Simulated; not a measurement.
Input file:

```yaml
crystal:
  lattice:
    - [4.5531597378, 0.0, 0.0]
    - [0.0, 4.5531597378, 0.0]
    - [0.0, 0.0, 4.5531597378]
  atoms:
    - { symbol: Cs, position: [0.0, 0.0, 0.0] }
    - { symbol: Cd, position: [0.5, 0.5, 0.5] }
    - { symbol: F, position: [0.0, 0.5, 0.5] }
    - { symbol: F, position: [0.5, 0.0, 0.5] }
    - { symbol: F, position: [0.5, 0.5, 0.0] }
basis:
  ecutwfc: 420
kpoints:
  mp_grid: { grid: [6, 6, 6] }
  band_path:
    path:
      - [[0.0, 0.0, 0.0], [0.0, 0.5, 0.0], [0.5, 0.5, 0.0], [0.0, 0.0, 0.0], [0.5, 0.5, 0.5], [0.0, 0.5, 0.0]]
      - [[0.5, 0.5, 0.5], [0.5, 0.5, 0.0]]
    npoints: 10
hamiltonian:
  xc: pbe
scf:
  occupations: { method: gaussian, width: 0.02 }
output:
  forces: true
  stress: true
  eigenvalues: true
  populations: true
  dos: { projected: true, de: 0.02 }
  bader: false
  write_density: true
  write_potential: true
  elf: true
  volumetric_format: npy
magnetization:
  noncollinear: true
  spin_orbit: true
```

Command:
```bash
dft run input.yaml --threads 2 --pin off --max-ram 5120MiB --backend cpu --events-out ev --progress --plain --runs-dir out
```

Computed with an electronic-structure code, DFT PBE, spin-orbit coupling, plane waves, PAW.

Part of what the program printed, abridged:

```
Pseudopotentials: kind: paw_fr
Pseudopotential: Cs, paw_fr, valence charge 9, recommended cutoff 420 eV (normal)#standard-fr
Pseudopotential: Cd, paw_fr, valence charge 20, recommended cutoff 420 eV (normal)#standard-fr
Pseudopotential: F, paw_fr, valence charge 7, recommended cutoff 420 eV (normal)#standard-fr
Functional definition: PBE
non-collinear run that drives no moment, with spin-orbit: no starting moment large enough to seed its density (crystal.atoms[].spin), no starting occupations that ask for one, no magnetisation constraint and no magnetic field, so the semilocal B_xc is pinned to zero
Crystal: 5 atoms, lattice volume = 94.393 Å³
Basis set: ecut = 420 eV, 1839 PW (Γ), exchange–correlation on 64×64×64 points (8 copies of the dense FFT grid, shifted against one another)
Bands: 60, of which v1, the nominal top of the filled ones, is band 50 counted from 1 (49 counted from 0)
Symmetry: 48 space group operations + 48 with time reversal
Magnetic group: BNS 221.93 (UNI 1595), of the structure as read, at distance tolerance 4.6e-5 Å
k-points: 20 of 216
Projection manifold: j_resolved (fully-relativistic pseudo-atomic orbitals)
Initial density: superposition of atomic densities (chi_scale 0.1, normalization cell, long waves kept (reshape's long-wave potential 0.00 eV rms))
Initial wavefunctions: pseudopotential atomic-orbital guess
Functional: x = pbe(κ = 0.804, μ = 0.21951497), c = pbe(β = 0.06672455)
SCF iter   1: F=—  HF=-16369.890985 eV  |F-HF|=—  |Δ(HF+E_count)|=         —  Δρ=1.98e-1  dr2=3.13e1  dr2_m=0.00e0 (ungated) ethr=3.10e-3  |M|=0.00e0 ∫|m|=0.00e0 μB  |m|>n=0.0e0 m-floor=0.0e0 τ_xc=0.0e0  β_m=0.30  ⟨swp⟩=9.4  Hψ=3250  notcnv=0  defer=2
spin=Noncollinear: Resta preconditioning applied to the charge; magnetization (m_x, m_y, m_z) channels mix plain (no charge-response kernel on spin).
SCF iter   2: F=—  HF=-16362.434500 eV  |F-HF|=—  |Δ(HF+E_count)|=    7.46e0  Δρ=5.85e-2  dr2=3.79e0  dr2_m=0.00e0 (ungated) ethr=3.10e-3  |M|=0.00e0 ∫|m|=0.00e0 μB  |m|>n=0.0e0 m-floor=0.0e0 τ_xc=0.0e0  β_m=0.36  ⟨swp⟩=3.7  Hψ=1411  notcnv=0  defer=76
SCF iter   3: F=—  HF=-16361.385514 eV  |F-HF|=—  |Δ(HF+E_count)|=    1.05e0  Δρ=2.43e-2  dr2=7.06e-1  dr2_m=0.00e0 (ungated) ethr=3.10e-3  |M|=0.00e0 ∫|m|=0.00e0 μB  |m|>n=0.0e0 m-floor=0.0e0 τ_xc=0.0e0  β_m=0.55  ⟨swp⟩=2.8  Hψ=1172  notcnv=0  defer=76
SCF iter   4: F=—  HF=-16361.171505 eV  |F-HF|=—  |Δ(HF+E_count)|=   2.14e-1  Δρ=7.80e-3  dr2=6.34e-2  dr2_m=0.00e0 (ungated) ethr=1.41e-3  |M|=0.00e0 ∫|m|=0.00e0 μB  |m|>n=0.0e0 m-floor=0.0e0 τ_xc=0.0e0  β_m=0.66  ⟨swp⟩=2.9  Hψ=1152  notcnv=0  defer=72
SCF iter   5: F=—  HF=-16361.163038 eV  |F-HF|=—  |Δ(HF+E_count)|=   8.47e-3  Δρ=2.04e-3  dr2=4.88e-3  dr2_m=0.00e0 (ungated) ethr=1.27e-4  |M|=0.00e0 ∫|m|=0.00e0 μB  |m|>n=0.0e0 m-floor=0.0e0 τ_xc=0.0e0  β_m=0.83  ⟨swp⟩=2.5  Hψ=1130  notcnv=0  defer=72
SCF iter   6: F=—  HF=-16361.164952 eV  |F-HF|=—  |Δ(HF+E_count)|=   1.91e-3  Δρ=3.75e-4  dr2=1.05e-4  dr2_m=0.00e0 (ungated) ethr=9.76e-6  |M|=0.00e0 ∫|m|=0.00e0 μB  |m|>n=0.0e0 m-floor=0.0e0 τ_xc=0.0e0  β_m=0.92  ⟨swp⟩=2.8  Hψ=1029  notcnv=0  defer=72
SCF iter   7: F=—  HF=-16361.164997 eV  |F-HF|=—  |Δ(HF+E_count)|=   4.53e-5  Δρ=6.21e-5  dr2=2.87e-6  dr2_m=0.00e0 (ungated) ethr=2.09e-7  |M|=0.00e0 ∫|m|=0.00e0 μB  |m|>n=0.0e0 m-floor=0.0e0 τ_xc=0.0e0  β_m=0.96  ⟨swp⟩=2.0  Hψ=905  notcnv=0  defer=72
SCF iter   8: F=—  HF=-16361.165107 eV  |F-HF|=—  |Δ(HF+E_count)|=   1.10e-4  Δρ=1.09e-5  dr2=1.58e-7  dr2_m=0.00e0 (ungated) ethr=5.73e-9  |M|=0.00e0 ∫|m|=0.00e0 μB  |m|>n=0.0e0 m-floor=0.0e0 τ_xc=0.0e0  β_m=0.98  ⟨swp⟩=2.1  Hψ=974  notcnv=0  defer=72
SCF iter   9: F=-16361.165107 eV  HF=-16361.165107 eV  |F-HF|=7.92e-9  |Δ(HF+E_count)|=   1.90e-7  Δρ=2.71e-6  dr2=8.97e-9  dr2_m=0.00e0 (ungated) ethr=2.00e-10  |M|=0.00e0 ∫|m|=0.00e0 μB  |m|>n=0.0e0 m-floor=0.0e0 τ_xc=0.0e0  ⟨swp⟩=15.2  Hψ=4208  notcnv=0
SCF 1 converged in 9 iterations: F = -16361.165107 eV  dr2 = 8.97e-9
SCF converged after 9 iterations
Magnetization: |M| = 0.0000 μB, M = (+0.0000, +0.0000, +0.0000) μB
Absolute magnetization: 0.0000 μB (∫|m|)
  site 0: m = (+0.0000, +0.0000, +0.0000) μB, |m| = 0.0000 μB  (R = 1.33 Å)
  site 1: m = (+0.0000, +0.0000, +0.0000) μB, |m| = 0.0000 μB  (R = 0.94 Å)
  site 2: m = (+0.0000, +0.0000, +0.0000) μB, |m| = 0.0000 μB  (R = 0.94 Å)
  site 3: m = (+0.0000, +0.0000, +0.0000) μB, |m| = 0.0000 μB  (R = 0.94 Å)
  site 4: m = (+0.0000, +0.0000, +0.0000) μB, |m| = 0.0000 μB  (R = 0.94 Å)
Free energy (F): -16361.165107 eV
Harris-Foulkes:  -16361.165107 eV  (|F-HF|=7.92e-9)
Internal energy: -16361.165107 eV  (E = F + TS)
E sigma→0 (E₀):  -16361.165107 eV
Fermi energy:    5.836230 eV
--- Per-component energies (eV) ---
  E_band       = -613.044374
  E_kinetic    = 1266.690273
  E_local      = -6337.020628  (includes V_loc(G=0)·N_el)
  E_nonlocal   = 285.242283
  E_hartree    = 2794.874257
  E_xc         = -590.481020
  E_vxc        = -654.787754  (∫ρ·V_xc dr)
  E_paw        = -9759.980057  (= ΣΔE_a)
  E_vpaw       = -762.924695  (= ΣTr[D̂ρ^β])
  E_aug_tail   = 0.006196  (compensation charges beyond the density's cutoff)
  E_ewald      = -4020.496410
  E_smearing   =  0.000000  (= −TS)
--- Forces (eV/Å), atoms counted from 1 ---
  atom   1  Cs     0.00000000     0.00000000     0.00000000
  atom   2  Cd     0.00000000     0.00000000     0.00000000
  atom   3  F      0.00000000     0.00000000     0.00000000
  atom   4  F      0.00000000     0.00000000     0.00000000
  atom   5  F      0.00000000     0.00000000     0.00000000
--- Stress (GPa, compression-positive) ---
        0.021888       0.000000       0.000000
        0.000000       0.021888       0.000000
        0.000000       0.000000       0.021888
  P = ⅓ Tr σ = 0.0219 GPa (0.219 kbar)
--- Band table (eV; the first three rows and the last of 20) ---
  k-point 0: bands = ["-94.7575", "-94.7575", "-59.9007", "-59.9007", "-54.0967", "-54.0967", "-54.0967", "-54.0967", "-16.0568", "-16.0568", "-15.7637", "-15.7637", "-15.7637", "-15.7637", "-13.7175", "-13.7175", "-1.8140", "-1.8140", "-1.1123", "-1.1123", "-1.1123", "-1.1123", "-0.5141", "-0.5141", "-0.3548", "-0.3548", "-0.3548", "-0.3548", "-0.2837", "-0.2837", "-0.2837", "-0.2837", "1.6461", "1.6461", "1.8239", "1.8239", "1.8239", "1.8239", "2.9771", "2.9771", "2.9771", "2.9771", "3.0056", "3.0056", "3.1565", "3.1565", "3.3320", "3.3320", "3.3320", "3.3320", "7.4725", "7.4725", "11.8965", "11.8965", "11.8965", "11.8965", "13.9046", "13.9046", "14.5054", "14.5054"]
  k-point 1: bands = ["-94.7575", "-94.7575", "-59.9007", "-59.9007", "-54.0968", "-54.0968", "-54.0967", "-54.0967", "-16.0304", "-16.0304", "-15.7686", "-15.7686", "-15.7632", "-15.7632", "-13.7262", "-13.7262", "-1.8226", "-1.8226", "-1.1901", "-1.1901", "-1.1274", "-1.1274", "-0.6406", "-0.6406", "-0.5996", "-0.5996", "-0.3039", "-0.3039", "-0.2457", "-0.2457", "-0.1986", "-0.1986", "1.6811", "1.6811", "1.7958", "1.7958", "2.0587", "2.0587", "2.9499", "2.9499", "2.9758", "2.9758", "3.0032", "3.0032", "3.0782", "3.0782", "3.2296", "3.2296", "3.3079", "3.3079", "7.9303", "7.9303", "12.0741", "12.0741", "12.1825", "12.1825", "13.8855", "13.8855", "14.2874", "14.2874"]
  k-point 2: bands = ["-94.7575", "-94.7575", "-59.9007", "-59.9007", "-54.0968", "-54.0968", "-54.0967", "-54.0967", "-15.9681", "-15.9681", "-15.7874", "-15.7874", "-15.7621", "-15.7621", "-13.7436", "-13.7436", "-1.8573", "-1.8573", "-1.4435", "-1.4435", "-1.1593", "-1.1593", "-0.9111", "-0.9111", "-0.6783", "-0.6783", "-0.2993", "-0.2993", "-0.1847", "-0.1847", "-0.0068", "-0.0068", "1.6566", "1.6566", "1.7150", "1.7150", "2.4378", "2.4378", "2.8232", "2.8232", "2.8868", "2.8868", "2.9678", "2.9678", "2.9940", "2.9940", "3.1852", "3.1852", "3.2855", "3.2855", "8.9963", "8.9963", "12.1973", "12.1973", "12.4594", "12.4594", "13.9925", "13.9925", "14.0788", "14.0788"]
  k-point 19: bands = ["-94.7575", "-94.7575", "-59.9008", "-59.9008", "-54.0969", "-54.0969", "-54.0969", "-54.0969", "-15.7862", "-15.7862", "-15.7792", "-15.7792", "-15.7792", "-15.7792", "-13.7358", "-13.7358", "-2.2164", "-2.2164", "-1.8940", "-1.8940", "-1.8940", "-1.8940", "-1.3775", "-1.3775", "-1.3775", "-1.3775", "-0.5678", "-0.5678", "-0.2400", "-0.2400", "-0.2400", "-0.2400", "-0.0435", "-0.0435", "3.1856", "3.1856", "3.3259", "3.3259", "3.3404", "3.3404", "3.3404", "3.3404", "3.3709", "3.3709", "3.3709", "3.3709", "4.1999", "4.1999", "4.1999", "4.1999", "11.3848", "11.3848", "11.5214", "11.5214", "11.5214", "11.5214", "12.2736", "12.2736", "16.2888", "16.2888"]
--- Löwdin populations: 5 sites ---
  site symbol q [e]
     0     Cs      8.1598
     1     Cd     18.4425
     2      F      7.7254
     3      F      7.7254
     4      F      7.7254
  spilling = 0.004433 (of n_electrons = 50.000000)
```

The run converged.

Time: 39 s on 2 threads of Arm Neoverse V2 (shared host), peak memory 0.77 GiB.